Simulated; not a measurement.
Runs of the program on RbAu. The structure is cubic, space group Pm-3m (No. 221). The conventional cell has a = 4.098 Å, b = 4.098 Å, c = 4.098 Å, α = 90.00°, β = 90.00°, γ = 90.00°. Au (site symmetry m-3m) is surrounded by 8 Rb at 3.55 Å. Rb (site symmetry m-3m) has 8 Au at 3.55 Å as nearest neighbours.

```tsv
task	level	cutoff (eV)	pressure (GPa)	V0 of scaled cells (Å³/atom)	B0 (GPa)
band structure	LDA	131	(a)	-	-
band structure	PBEsol	131	-0.8	-	-
equation of state	r2SCAN	-	-	34.36	16
equation of state	PBEsol	-	-	(b)	16
band structure	r2SCAN	131	0.0	-	-
```

Alike in all rows: potentials or basis all-electron LAPW, scalar-relativistic; no spin polarisation; cell as given; k mesh 7 × 7 × 7; smearing fermi-dirac 0.05 eV; basis error allowed 0.001 eV/atom.

Q: Fill in the values left out.

A: (a) -2.3; (b) 32.52.

Runs at the PBE level aren't shown here.

Cost: 5 timed runs behind this (inputs of 2 atoms) took 14 to 76 s of wall time each (median 20 s), on one thread of Intel Xeon at 2.7 GHz. The hosts were shared, so the times are rough. The program was a development build.
